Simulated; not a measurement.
The cell comes from COD entry 1540804, which wasn't checked; take it as a given geometry. Its inner coordinates are ideal values, not refined ones.

A run on InSb: DFT, PBE, all-electron LAPW, scalar-relativistic. The input:

```yaml
crystal:
  lattice:
    - [2.919, 0.0, 0.0]
    - [0.0, 5.618, 0.0]
    - [0.0, 0.0, 3.066]
  atoms:
    - { symbol: In, position: [0.0, 0.0, 0.0] }
    - { symbol: Sb, position: [0.0, 0.5, 0.75] }
kpoints:
  mp_grid: { grid: [12, 7, 12] }
scf:
  occupations: { method: fermi_dirac, width: 0.05 }
hamiltonian:
  xc: pbe
  pseudopotentials:
    kind: all_electron
    lapw: { basis_error: 0.001, muffin_tin_radii: { In: 1.631, Sb: 1.631 } }
output:
  forces: true
  stress: true
  eigenvalues: true
```

Q: Did this run give a result to trust?

A: No. The program refused the input. The typed spheres overlap: twice 1.631 Å exceeds the shortest distance, 2.912 Å; smaller radii, or none typed, cure it. It says:
```
Error: `kind: all_electron` solves this crystal on LAPW (the input types lapw, or this build lists no dataset of some species for it), and no LAPW basis is found for it: the given muffin-tin radii of In and In, or the smallest supported ones, add up to 3.262 Å, and 2.919 Å are free between these atoms; give smaller radii, or leave one out; where each species has a listed dataset, leave lapw and dirac_shells out and run without spin–orbit coupling, or set another kind (and leave the keys of all_electron out)
```
 The same cell converged in the base run, which differs by not having this change: all sphere radii typed as 1.631 A.
